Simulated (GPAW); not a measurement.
Input of a GPAW 26.7.0 run:

File run.py:

```python
from ase import Atoms
from ase.dft.bandgap import bandgap
from ase.io import write
from ase.units import GPa
from gpaw import GPAW, PW

atoms = Atoms(['As', 'Sc'],
              cell=[[0.0, 2.732, 2.732],
                    [2.732, 0.0, 2.732],
                    [2.732, 2.732, 0.0]],
              scaled_positions=[[0.5, 0.5, 0.5],
                                [0.0, 0.0, 0.0]],
              pbc=True)

calc = GPAW(mode=PW(600),
            xc='PBE',
            kpts={'size': (8, 8, 8), 'gamma': True},
            occupations={'name': 'methfessel-paxton', 'order': 0, 'width': 0.02},
            nbands=18,
            convergence={'density': 1e-05, 'energy': 1e-05},
            maxiter=150,
            txt='gpaw.txt')
atoms.calc = calc
energy = atoms.get_potential_energy()
forces = atoms.get_forces()
stress = atoms.get_stress()
calc.write('gs.gpw')
write('result.traj', atoms)
print(f'Energy: {energy:.6f} eV')
print('Forces (eV/A):')
print(forces.round(4))
print('Stress (GPa):', (stress / GPa).round(3))
print('Fermi level:', round(calc.get_fermi_level(), 4), 'eV')
print(f'Gap: {bandgap(calc)[0]:.4f} eV, direct: {bandgap(calc, direct=True)[0]:.4f} eV')
```

Potentials or basis: GPAW PAW data sets (gpaw-data 1.2.1), pw.

Launch:

```bash
$ OMP_NUM_THREADS=1 python run.py
```

Q: Predict the pressure.

A: 0.9 GPa.

Q: Predict the band gap on the k mesh.

A: None (metal or under the smearing width).

Run time: the PBE single point behind this (2 atoms in its input) needed 14 s of wall time on one thread of Arm Neoverse V2. The host was shared, so the time is rough.
